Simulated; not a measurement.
The system is YbSi2.

```xyz
3
Lattice="3.7710 0.0000 0.0000 -1.8855 3.2658 0.0000 0.0000 0.0000 4.0980" Properties=species:S:1:pos:R:3 pbc="T T T"
Yb    0.0000    0.0000    0.0000
Si    1.8855    1.0886    2.0490
Si    0.0000    2.1772    2.0490
```

Base run:

* Program: an electronic-structure code
* Functional: PBEsol
* Potentials or basis: built-in PAW
* Cutoff: 420 eV (not typed: the program's choice for these potentials)
* k mesh: 8 × 8 × 7
* Occupations: fermi-dirac, width 0.05 eV
* Spin: collinear spin, ferromagnetic start
* Starting moments: [1.0, 0.0, 0.0] μB
* Hubbard terms: Yb f U = 2 eV

Its results: band gap on the k mesh none (metal or under the smearing width); pressure 12.1 GPa; net moment 0.00 μB per cell.

Q: After a change of settings the same cell gave: band gap on the k mesh none (metal or under the smearing width); pressure 14.0 GPa; net moment 0.00 μB per cell. Which change was it?
A. hubbard terms from Yb f U = 2 eV to none; hubbard projectors from ortho-atomic (the default) to none
B. hubbard terms from Yb f U = 2 eV to Yb f U = 4 eV
C. hubbard terms from Yb f U = 2 eV to Yb f U = 6 eV

A: C.

Caveats: the magnetic or orbital state may not be the lowest; spin-orbit coupling is left out, which moves the levels of the heavy elements; the PAW data sets come from PBE, with cores solved anew for the run's functional, which leaves a small shift of forces and pressure.

Timing: 8 timed runs behind this (inputs of 3 atoms) needed 21 s to 2.9 min of wall time each (median 2.4 min), on 2 threads of Intel Xeon at 2.5 GHz (Skylake/Cascade Lake). Launch command: `dft run input.yaml --threads 2 --pin off --max-ram 5632MiB --backend cpu --events-out ev --progress --plain --runs-dir out`. The hosts were shared, and the program was a development build.
